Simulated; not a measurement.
# TiO (C2/m): reference runs

How does TiO come out in PBEsol? The cell is run as given and disturbed.

All numbers are computed with an electronic-structure code; they aren't measurements. Logs are shortened: lines on timing, memory, paths and dates and some standing lists are left out, and cuts for length are marked.

### Step 1. Starting point

Symmetry: C2/m, No. 12, monoclinic system. Conventional cell: a = 9.320 Å, b = 4.134 Å, c = 5.848 Å, α = 90.00°, β = 107.48°, γ = 90.00°. Around Ti (site symmetry 2/m) lie 4 O at 2.08 to 2.13 Å. Ti (site symmetry m) is surrounded by 5 O at 2.05 to 2.15 Å. Ti (site symmetry m) is surrounded by 5 O at 1.99 to 2.14 Å. O (site symmetry m) is surrounded by 5 Ti at 2.08 to 2.13 Å. Around O (site symmetry m) lie 5 Ti at 2.07 to 2.15 Å. O (site symmetry 2/m) is surrounded by 4 Ti at 1.99 to 2.05 Å.

The cell is a database's computed one.

### Step 2. Single point, PBEsol

File input.yaml:

```yaml
crystal:
  lattice:
    - [4.6600817304, -2.0668824114, 0.0]
    - [4.6600817304, 2.0668824114, 0.0]
    - [-1.7566226928, 0.0, 5.5780056953]
  atoms:
    - { symbol: Ti, position: [0.0, 0.0, 0.5] }
    - { symbol: Ti, position: [0.34175742, 0.34175742, 0.17814597] }
    - { symbol: Ti, position: [0.65824258, 0.65824258, 0.82185403] }
    - { symbol: Ti, position: [0.3554896, 0.3554896, 0.6718273] }
    - { symbol: Ti, position: [0.6445104, 0.6445104, 0.3281727] }
    - { symbol: O, position: [0.17428189, 0.17428189, 0.34665073] }
    - { symbol: O, position: [0.82571811, 0.82571811, 0.65334927] }
    - { symbol: O, position: [0.17673715, 0.17673715, 0.83084071] }
    - { symbol: O, position: [0.82326285, 0.82326285, 0.16915929] }
    - { symbol: O, position: [0.5, 0.5, 0.0] }
hamiltonian:
  xc: pbesol
  pseudopotentials: { kind: paw }
kpoints:
  mp_grid: { grid: [7, 7, 5] }
scf:
  occupations: { method: fermi_dirac, width: 0.05 }
output:
  forces: true
  stress: true
  eigenvalues: true
  write_density: true
  write_potential: true
  elf: true
  volumetric_format: npy
```

Potentials or basis: built-in PAW.

Command:

```console
dft run input.yaml --threads 4 --pin off --max-ram 11264MiB --backend cpu --events-out ev --progress --plain --runs-dir out
```

Log:

```text
Warning: RAYON_NUM_THREADS=4 ignored (pool sized by the plan → 4); use --threads N
Engine: dft, aarch64-unknown-linux-gnu
Pseudopotentials: kind: paw
Pseudopotential: Ti, paw, valence charge 12, recommended cutoff 420 eV (normal), Ti.paw
Pseudopotential: O, paw, valence charge 6, recommended cutoff 420 eV (normal), O.paw
Functional definition: PBEsol
  exchange = pbesol_x
  correlation = pbesol_c
Crystal: 10 atoms, lattice volume = 107.453 Å³
Basis set: ecut = 420 eV, 2093 PW (Γ), exchange–correlation on 72×72×80 points (8 copies of the dense FFT grid, shifted against one another)
Bands: 55, of which v1, the nominal top of the filled ones, is band 45 counted from 1 (44 counted from 0)
Symmetry: 4 space group operations
Space group: C2/m (ITA 12), of the structure as read, at distance tolerance 4.8e-5 Å
k-points: 72 of 245
Non-local potential: Ti, projectors of the file, l = 0: 3, l = 1: 2, l = 2: 3, l = 3: 1
Non-local potential: O, projectors of the file, l = 0: 2, l = 1: 2, l = 2: 1
PAW form: soft (Blöchl's): semilocal exchange-correlation on the pseudo side does not see the compensation charge
PAW frozen core: Ti, regenerated for the run's functional, and the local potential with it (the file was generated under x = pbe(κ = 0.804, μ = 0.2195149727645171), c = pbe(β = 0.06672455060314922))
PAW frozen core: O, regenerated for the run's functional, and the local potential with it (the file was generated under x = pbe(κ = 0.804, μ = 0.2195149727645171), c = pbe(β = 0.06672455060314922))
PAW one-centre angular grid: Ti, 590 points (default); XC on 64 Gauss nodes
PAW one-centre angular grid: O, 110 points (default); XC on 64 Gauss nodes
Initial density: superposition of atomic densities (neutral atoms: chi_scale 0, normalization atom), corrected by the library's trained network
Initial wavefunctions: pseudopotential atomic-orbital guess
Functional: x = pbesol(κ = 0.804, μ = 0.12345679012345678), c = pbesol(β = 0.046)
SCF iter   1: F=—  HF=-15187.441709 eV  |F-HF|=—  |Δ(HF+E_count)|=         —  Δρ=2.26e-2  dr2=8.88e-1  ethr=1.77e-3  ⟨swp⟩=5.2  Hψ=15178  notcnv=0  defer=4
preconditioner: auto → LDOS  [metal: Δε(μ)=0.048 eV  Ē_g=9.372 eV  σ=0.050 eV  W_gap=0.24  n_scr=36 (ndim 8)  ℏωp=25.3 eV  f_vac=0.023  D(μ)=2.37/eV (n_scr^D=14)  β→1.0]
SCF iter   2: F=—  HF=-15187.753725 eV  |F-HF|=—  |Δ(HF+E_count)|=   3.12e-1  Δρ=4.22e-2  dr2=3.71e0  ethr=9.87e-4  ⟨swp⟩=3.8  Hψ=7607  notcnv=0  defer=66  recentre
SCF iter   3: F=—  HF=-15187.325562 eV  |F-HF|=—  |Δ(HF+E_count)|=   4.28e-1  Δρ=5.74e-3  dr2=6.18e-2  ethr=9.87e-4  ⟨swp⟩=3.0  Hψ=7096  notcnv=0  defer=63
SCF iter   4: F=—  HF=-15187.318803 eV  |F-HF|=—  |Δ(HF+E_count)|=   6.76e-3  Δρ=1.24e-3  dr2=1.78e-3  ethr=6.87e-5  ⟨swp⟩=2.1  Hψ=5066  notcnv=0  defer=64
SCF iter   5: F=—  HF=-15187.318499 eV  |F-HF|=—  |Δ(HF+E_count)|=   3.04e-4  Δρ=2.25e-4  dr2=2.65e-5  ethr=1.98e-6  ⟨swp⟩=2.0  Hψ=5435  notcnv=0  defer=64
SCF iter   6: F=—  HF=-15187.318422 eV  |F-HF|=—  |Δ(HF+E_count)|=   7.71e-5  Δρ=8.55e-5  dr2=7.02e-6  ethr=2.94e-8  ⟨swp⟩=2.0  Hψ=6933  notcnv=0  defer=64
SCF iter   7: F=—  HF=-15187.318421 eV  |F-HF|=—  |Δ(HF+E_count)|=   1.01e-6  Δρ=2.07e-5  dr2=2.42e-7  ethr=7.79e-9  ⟨swp⟩=2.0  Hψ=5412  notcnv=0  defer=64
SCF iter   8: F=-15187.318421 eV  HF=-15187.318421 eV  |F-HF|=1.72e-8  |Δ(HF+E_count)|=   7.48e-8  Δρ=7.07e-6  dr2=3.53e-8  ethr=1.11e-10  ⟨swp⟩=17.1  Hψ=27146  notcnv=0
SCF 1 converged in 8 iterations: F = -15187.318421 eV  dr2 = 3.53e-8
SCF converged after 8 iterations
Free energy (F): -15187.318421 eV
Harris-Foulkes:  -15187.318421 eV  (|F-HF|=1.72e-8)
Internal energy: -15187.295947 eV  (E = F + TS)
E sigma→0 (E₀):  -15187.307184 eV
Entropy (-TS):   -0.022474 eV (-2.247 meV/atom)
Fermi energy:    14.571832 eV
--- Per-component energies (eV) ---
  E_band       = -678.325825
  E_kinetic    = 2247.466804
  E_local      = -5384.054355  (includes V_loc(G=0)·N_el)
  E_nonlocal   = 284.395305
  E_hartree    = 2143.175940
  E_xc         = -853.841377
  E_vxc        = -1083.460983  (∫ρ·V_xc dr)
  E_paw        = -5873.439099  (= ΣΔE_a)
  E_vpaw       = -1029.032371  (= ΣTr[D̂ρ^β])
  E_aug_tail   = 0.012621  (compensation charges beyond the density's cutoff)
  E_ewald      = -7751.885148
  E_core_change = 0.873361  (= ΣΔE_core)
  E_smearing   = -0.022474  (= −TS)
  E_closure    = 0.000000  (closes the sum)
  Σ components = -15187.318421   (vs F -15187.318421, Δ=0.00e0)
--- Forces (eV/Å), atoms counted from 1 ---
  atom   1  Ti     0.00000000     0.00000000     0.00000000
  atom   2  Ti    -0.29947506     0.00000000    -0.30360200
  atom   3  Ti     0.29947506     0.00000000     0.30360200
  atom   4  Ti    -0.52624028     0.00000000     0.11206295
  atom   5  Ti     0.52624028     0.00000000    -0.11206295
  atom   6  O     -0.11368013     0.00000000     0.02789023
  atom   7  O      0.11368013     0.00000000    -0.02789023
  atom   8  O     -0.01669586     0.00000000    -0.09742242
  atom   9  O      0.01669586     0.00000000     0.09742242
  atom  10  O      0.00000000     0.00000000     0.00000000
  max |Σ_I F_I| component: 0.00e0 eV/Å
--- Stress (GPa, compression-positive) ---
       -5.882455       0.000000       0.325600
        0.000000      -4.708736       0.000000
        0.325600       0.000000      -5.432861
  P = ⅓ Tr σ = -5.3414 GPa (-53.414 kbar)
--- Band table (eV; the first three rows and the last of 72) ---
  k-point 0: bands = ["-42.9145", "-42.8573", "-42.7565", "-42.7548", "-42.1706", "-19.7697", "-19.5604", "-19.4886", "-19.3958", "-19.3763", "-19.3543", "-19.3169", "-19.2607", "-19.1943", "-19.0218", "-18.9907", "-18.7689", "-18.7685", "-18.6738", "-18.1284", "-6.5618", "-5.7164", "-5.6698", "-5.5023", "-5.1331", "7.0029", "7.1784", "7.2226", "7.3159", "7.4103", "7.6848", "8.1679", "8.5232", "8.6876", "8.8614", "9.0322", "9.3090", "9.8025", "9.9616", "10.1275", "11.5858", "12.5492", "13.9323", "14.0012", "14.0123", "14.6343", "14.9665", "15.2470", "15.4127", "15.4452", "15.8231", "16.1435", "16.3022", "16.3155", "16.4937"]
  k-point 1: bands = ["-42.9090", "-42.8620", "-42.7601", "-42.7522", "-42.1706", "-19.7373", "-19.5463", "-19.4849", "-19.4052", "-19.3899", "-19.3452", "-19.3160", "-19.2362", "-19.2208", "-19.0187", "-19.0061", "-18.7923", "-18.7771", "-18.6711", "-18.1287", "-6.4834", "-5.7740", "-5.6365", "-5.5296", "-5.1643", "7.1164", "7.2273", "7.2886", "7.3483", "7.5560", "7.7373", "8.1772", "8.3189", "8.7205", "8.8302", "9.1008", "9.1700", "9.7202", "9.7969", "9.8728", "11.7784", "12.7699", "13.8567", "14.0529", "14.0806", "14.6614", "15.0453", "15.0492", "15.2942", "15.4689", "15.9153", "16.0424", "16.2901", "16.3604", "16.4533"]
  k-point 2: bands = ["-42.8952", "-42.8746", "-42.7625", "-42.7512", "-42.1705", "-19.6606", "-19.5612", "-19.4775", "-19.4072", "-19.3769", "-19.3352", "-19.3158", "-19.2923", "-19.1829", "-19.0475", "-19.0139", "-18.8207", "-18.7975", "-18.6680", "-18.1290", "-6.3041", "-5.9119", "-5.6059", "-5.5573", "-5.2159", "7.2775", "7.3411", "7.4125", "7.4949", "7.7146", "7.9975", "8.1220", "8.1264", "8.4488", "8.8452", "8.9998", "9.2542", "9.3541", "9.5516", "9.6623", "11.9583", "13.1666", "13.8855", "14.0605", "14.1082", "14.7860", "14.8140", "14.9196", "15.3087", "15.6029", "15.7305", "16.0537", "16.0753", "16.4606", "16.5817"]
  k-point 71: bands = ["-42.8838", "-42.8580", "-42.7804", "-42.7587", "-42.1732", "-19.6308", "-19.5419", "-19.5184", "-19.4903", "-19.4527", "-19.3098", "-19.2900", "-19.2576", "-19.1247", "-19.0674", "-18.9157", "-18.8638", "-18.7746", "-18.7622", "-18.1251", "-5.9493", "-5.8378", "-5.7678", "-5.4688", "-5.2700", "6.7210", "7.0755", "7.1375", "7.4587", "7.5838", "7.8646", "8.2215", "8.4107", "8.6571", "8.9274", "8.9993", "9.1454", "9.1884", "9.5539", "9.6108", "11.9789", "13.1032", "13.2156", "13.6288", "13.8627", "14.5054", "14.5774", "15.2058", "15.2813", "16.1764", "16.3133", "16.3636", "16.5113", "16.6230", "16.7851"]
```

It took 11 s on 4 threads of Arm Neoverse V2, shared host; peak memory 0.65 GiB.

Results:

```yaml
Free_energy: -15187.3184 eV
Pressure: -5.3 GPa
Largest_force: 0.538 eV/Å
Band_gap_on_the_k_mesh: none (metal or under the smearing width)
```

Forces in eV/Å, atoms in the order of the input:
```
Ti   0.000  0.000  0.000
Ti  -0.299  0.000 -0.304
Ti   0.299  0.000  0.304
Ti  -0.526  0.000  0.112
Ti   0.526  0.000 -0.112
O   -0.114  0.000  0.028
O    0.114  0.000 -0.028
O   -0.017  0.000 -0.097
O    0.017  0.000  0.097
O    0.000  0.000  0.000
```

Stress tensor (GPa, compression positive):
```
-5.88  0.00  0.33
 0.00 -4.71  0.00
 0.33  0.00 -5.43
```

Caveat: the pressure holds a Pulay correction of +0.6 GPa for the finite cutoff; semilocal functionals often make such compounds metallic where correlation or magnetic order opens a gap, which also shifts bond lengths; the PAW data sets come from PBE, with cores solved anew for the run's functional, which leaves a small shift of forces and pressure.

### Step 3. Single point, PBEsol (atoms moved at random, drawn with an rms of 0.05 Å)

File input.yaml:

```yaml
crystal:
  lattice:
    - [4.6600817304, -2.0668824114, 0.0]
    - [4.6600817304, 2.0668824114, 0.0]
    - [-1.7566226928, 0.0, 5.5780056953]
  atoms:
    - { symbol: Ti, position: [0.008187, -0.005149, 0.496985] }
    - { symbol: Ti, position: [0.341223, 0.344153, 0.179522] }
    - { symbol: Ti, position: [0.653248, 0.660391, 0.830211] }
    - { symbol: Ti, position: [0.358526, 0.353943, 0.680795] }
    - { symbol: Ti, position: [0.641756, 0.644809, 0.334829] }
    - { symbol: O, position: [0.170835, 0.18502, 0.350153] }
    - { symbol: O, position: [0.817704, 0.827459, 0.648492] }
    - { symbol: O, position: [0.175768, 0.187718, 0.834637] }
    - { symbol: O, position: [0.822707, 0.826305, 0.170407] }
    - { symbol: O, position: [0.508484, 0.499007, 0.009651] }
hamiltonian:
  xc: pbesol
  pseudopotentials: { kind: paw }
kpoints:
  mp_grid: { grid: [7, 7, 5] }
scf:
  occupations: { method: fermi_dirac, width: 0.05 }
output:
  forces: true
  stress: true
  eigenvalues: true
  write_density: true
  write_potential: true
  elf: true
  volumetric_format: npy
```

Potentials or basis: built-in PAW.

Command:

```console
dft run input.yaml --threads 4 --pin off --max-ram 11264MiB --backend cpu --events-out ev --progress --plain --runs-dir out
```

Log:

```text
Warning: RAYON_NUM_THREADS=4 ignored (pool sized by the plan → 4); use --threads N
[... 7 set-up lines as earlier in the session ...]
Crystal: 10 atoms, lattice volume = 107.453 Å³
Basis set: ecut = 420 eV, 2093 PW (Γ), exchange–correlation on 72×72×80 points (8 copies of the dense FFT grid, shifted against one another)
Bands: 55, of which v1, the nominal top of the filled ones, is band 45 counted from 1 (44 counted from 0)
Symmetry: 1 space group operations
Space group: P1 (ITA 1), of the structure as read, at distance tolerance 4.8e-5 Å
k-points: 123 of 245 (time reversal used)
[... 7 set-up lines as earlier in the session ...]
[... 27 lines left out ...]
  E_xc         = -854.046214
  E_vxc        = -1083.734679  (∫ρ·V_xc dr)
  E_paw        = -5873.669172  (= ΣΔE_a)
  E_vpaw       = -1029.333605  (= ΣTr[D̂ρ^β])
  E_aug_tail   = 0.012625  (compensation charges beyond the density's cutoff)
  E_ewald      = -7744.444729
  E_core_change = 0.873361  (= ΣΔE_core)
  E_smearing   = -0.021803  (= −TS)
  E_closure    = 0.000000  (closes the sum)
  Σ components = -15187.216057   (vs F -15187.216057, Δ=0.00e0)
--- Forces (eV/Å), atoms counted from 1 ---
  atom   1  Ti    -0.25116090     0.39635476     0.45045777
  atom   2  Ti    -0.28760415    -0.00134207    -0.13827523
  atom   3  Ti     0.75258838    -0.02774488    -0.14113799
  atom   4  Ti    -0.18176229     0.23406693    -0.29471139
  atom   5  Ti     0.91636969     0.07954206    -0.05888409
  atom   6  O     -0.26469080    -0.35559318     0.09209331
  atom   7  O      0.33342602    -0.26673232     0.43222484
  atom   8  O     -0.54371329    -0.16398590    -0.11555769
  atom   9  O     -0.10302105     0.00330583     0.24761469
  atom  10  O     -0.37049294     0.10214324    -0.47387662
  max |Σ_I F_I| component: 6.13e-5 eV/Å
--- Stress (GPa, compression-positive) ---
       -4.292914      -0.041213       0.705952
       -0.041213      -4.767670       0.119039
        0.705952       0.119039      -3.872807
  P = ⅓ Tr σ = -4.3111 GPa (-43.111 kbar)
--- Band table (eV; the first three rows and the last of 123) ---
  k-point 0: bands = ["-42.8990", "-42.8283", "-42.7818", "-42.6855", "-42.1483", "-19.7766", "-19.5458", "-19.4691", "-19.3959", "-19.3741", "-19.3452", "-19.2594", "-19.2475", "-19.1769", "-18.9840", "-18.9733", "-18.7604", "-18.7395", "-18.6298", "-18.1028", "-6.5615", "-5.7096", "-5.6041", "-5.4943", "-5.2342", "7.0213", "7.0877", "7.1345", "7.2586", "7.4604", "7.6443", "8.2183", "8.4654", "8.6821", "8.8337", "8.9950", "9.2395", "9.7420", "9.9438", "10.1341", "11.6228", "12.6208", "13.9743", "13.9988", "14.0633", "14.7475", "14.9982", "15.2408", "15.4580", "15.5787", "15.8326", "16.2072", "16.2946", "16.3676", "16.5272"]
  k-point 1: bands = ["-42.8942", "-42.8325", "-42.7823", "-42.6858", "-42.1483", "-19.7427", "-19.5321", "-19.4656", "-19.4062", "-19.3842", "-19.3378", "-19.2595", "-19.2279", "-19.2013", "-18.9883", "-18.9787", "-18.7778", "-18.7538", "-18.6279", "-18.1029", "-6.4775", "-5.7508", "-5.6009", "-5.5086", "-5.2703", "7.1082", "7.1659", "7.2177", "7.2929", "7.5750", "7.7101", "8.1994", "8.2921", "8.7043", "8.7529", "9.0788", "9.1195", "9.6933", "9.7986", "9.8697", "11.8123", "12.8242", "13.9059", "14.0586", "14.1247", "14.7609", "15.0445", "15.0684", "15.3348", "15.6156", "15.9338", "16.0393", "16.3383", "16.3984", "16.5129"]
  k-point 2: bands = ["-42.8844", "-42.8416", "-42.7827", "-42.6863", "-42.1482", "-19.6605", "-19.5569", "-19.4585", "-19.3994", "-19.3736", "-19.3292", "-19.2772", "-19.2598", "-19.1784", "-19.0199", "-18.9748", "-18.8046", "-18.7764", "-18.6254", "-18.1032", "-6.2772", "-5.9076", "-5.5880", "-5.5099", "-5.3325", "7.2366", "7.2880", "7.3592", "7.4635", "7.7114", "7.9602", "8.0698", "8.1265", "8.4504", "8.7468", "8.9885", "9.2226", "9.3824", "9.5455", "9.6748", "11.9915", "13.2012", "13.9097", "14.0826", "14.1674", "14.8082", "14.8639", "14.9985", "15.3291", "15.6369", "15.8150", "16.0675", "16.1395", "16.4943", "16.6086"]
  k-point 122: bands = ["-42.8694", "-42.8380", "-42.7907", "-42.6886", "-42.1540", "-19.7506", "-19.5772", "-19.5219", "-19.5042", "-19.4815", "-19.3731", "-19.2898", "-19.1926", "-19.1399", "-18.9751", "-18.8505", "-18.7590", "-18.7437", "-18.7095", "-18.0887", "-5.7619", "-5.6184", "-5.3671", "-5.2465", "-5.2237", "6.3450", "6.3952", "6.7303", "6.9117", "7.4054", "7.6160", "7.6798", "7.8295", "7.9036", "8.2128", "8.4165", "8.9059", "9.0474", "9.3577", "9.8709", "13.0114", "13.2573", "13.9067", "14.0689", "14.2381", "15.1545", "15.4084", "15.6935", "15.9044", "16.1707", "16.2069", "16.3648", "16.4818", "16.5233", "16.7077"]
```

rho_z.tsv:

```text
# z_ang	rho[e/angstrom^3]
# format = dft-planar-average/11
# lattice	4.660081730	-2.066882411	0.000000000
# lattice	4.660081730	2.066882411	0.000000000
# lattice	-1.756622693	0.000000000	5.578005695
# sites	10
# site	22	-0.858857801	-0.027563944	2.772185160
# site	22	2.878555757	0.006055965	1.001374738
# site	22	4.663297622	0.014763741	4.630921686
# site	22	2.124263824	-0.009472522	3.797478387
# site	22	5.407329832	0.006310192	1.867678069
# site	8	1.043226678	0.029318727	1.953155428
# site	8	6.527438277	0.020162438	3.617292069
# site	8	0.227732173	0.024699245	4.655609940
# site	8	7.385189891	0.007436643	0.950531217
# site	8	4.678037237	-0.019587845	0.053833333
0.000000	4.913992e-1
0.146202	4.988998e-1
0.292403	5.084053e-1
0.438605	5.573062e-1
0.584807	6.732385e-1
0.731008	8.299562e-1
[... 32 lines left out ...]
5.555662	4.834091e-1
5.701864	4.769965e-1
```

v_z.tsv:

```text
# z_ang	v_es[eV]	v_tot[eV]
# format = dft-planar-average/11
# xc	pbesol
# density_cutoff_ev	1680
# datasets	Ti=:simpson_from_first_knot:soft:shift=-797321	O=:simpson_from_first_knot:soft:shift=-234619
# lattice	4.660081730	-2.066882411	0.000000000
# lattice	4.660081730	2.066882411	0.000000000
# lattice	-1.756622693	0.000000000	5.578005695
# sites	10
# site	22	-0.858857801	-0.027563944	2.772185160
# site	22	2.878555757	0.006055965	1.001374738
# site	22	4.663297622	0.014763741	4.630921686
# site	22	2.124263824	-0.009472522	3.797478387
# site	22	5.407329832	0.006310192	1.867678069
# site	8	1.043226678	0.029318727	1.953155428
# site	8	6.527438277	0.020162438	3.617292069
# site	8	0.227732173	0.024699245	4.655609940
# site	8	7.385189891	0.007436643	0.950531217
# site	8	4.678037237	-0.019587845	0.053833333
0.000000	1.083926e1	8.510168e-1
0.146202	1.068543e1	5.882024e-1
0.292403	1.016806e1	-2.388455e-1
0.438605	9.222108e0	-1.573923e0
0.584807	8.232745e0	-2.921591e0
0.731008	7.375019e0	-4.090144e0
[... 32 lines left out ...]
5.555662	1.017764e1	-2.297849e-1
5.701864	1.071589e1	6.039026e-1
```

Run time: 34 s. Hardware: 4 threads of Arm Neoverse V2, shared host; peak memory 0.8 GiB.

What came out:

| Property | Result |
| --- | --- |
| Free energy | -15187.2161 eV |
| Pressure | -4.3 GPa |
| Largest force | 0.922 eV/Å |
| Band gap on the k mesh | none (metal or under the smearing width) |

Forces on the atoms (eV/Å):
```
Ti  -0.251  0.396  0.450
Ti  -0.288 -0.001 -0.138
Ti   0.753 -0.028 -0.141
Ti  -0.182  0.234 -0.295
Ti   0.916  0.080 -0.059
O   -0.265 -0.356  0.092
O    0.333 -0.267  0.432
O   -0.544 -0.164 -0.116
O   -0.103  0.003  0.248
O   -0.370  0.102 -0.474
```

Stress tensor (GPa, compression positive):
```
-4.29 -0.04  0.71
-0.04 -4.77  0.12
 0.71  0.12 -3.87
```

Levels at points of the mesh, in eV from the Fermi level:
| k point | band 41 | band 42 | band 43 | band 44 | band 45 | band 46 | band 47 | band 48 | band 49 | band 50 |
| --- | --- | --- | --- | --- | --- | --- | --- | --- | --- | --- |
| (0.00, 0.00, 0.00) | -3.01 | -2.01 | -0.66 | -0.63 | -0.57 | 0.12 | 0.37 | 0.61 | 0.83 | 0.95 |

Caveat: the pressure holds a Pulay correction of +0.6 GPa for the finite cutoff; semilocal functionals often make such compounds metallic where correlation or magnetic order opens a gap, which also shifts bond lengths; the PAW data sets come from PBE, with cores solved anew for the run's functional, which leaves a small shift of forces and pressure.
